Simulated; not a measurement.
## Candidate structures of I

Method: DFT, r2SCAN, all-electron LAPW, scalar-relativistic.

Each cell is taken as listed (from a database or a relaxation; residual pressures are under 0.6 GPa and forces under 0.08 eV/Å), on meshes of about 0.2 Å⁻¹ spacing; energies are extrapolated to zero smearing, with no zero-point or thermal terms. Other structures, the observed one among them, may be missing from this set and lie lower. No run is spin-polarised.

Spin–orbit coupling is left out, though it moves levels of the heavy atoms by tenths of an eV or more.

Q: Order the structures by energy per atom, lowest first, and give the differences.
A.
Space group Pm-3m (No. 221). a = 3.464 Å, b = 3.464 Å, c = 3.464 Å, α = 90.00°, β = 90.00°, γ = 90.00°
| atom | site | symmetry | x | y | z |
| --- | --- | --- | --- | --- | --- |
| I | 1a | m-3m | 0.0000 | 0.0000 | 0.0000 |
(sc type, relaxed by us; 13×13×13 mesh on the primitive cell, smearing 0.05 eV, P = -0.2 GPa)
B.
```
I
1.0
    -2.07741    2.07741    2.07741
     2.07741   -2.07741    2.07741
     2.07741    2.07741   -2.07741
I
1
Direct
  0.00000 0.00000 0.00000
```
(bcc type, relaxed by us; 14×14×14 mesh on the primitive cell, smearing 0.03 eV, P = 0.0 GPa)
C.
```
I
1.0
     0.00000    2.36560    3.90984
     2.19225    0.00000    3.90984
     2.19225    2.36560    0.00000
I
1
Cartesian
  0.0000 0.0000 0.0000
```
(MP-relaxed cell mp-1180981; 14×14×14 mesh on the primitive cell, smearing 0.03 eV, P = 0.0 GPa)

A: C (0 meV/atom), A (253 meV/atom), B (359 meV/atom).

Time and hardware: 3 timed runs behind this needed 5.8 to 40 s of wall time each, on one thread of AMD EPYC 9R14 (Zen 4) or Arm Neoverse V1 (where recorded). Launch command of the longest: `dft run input.yaml --threads 1 --pin off --max-ram 2048MiB --backend cpu --events-out ev --progress --plain --runs-dir out`. Some hosts were shared with other jobs. The program was a development build.
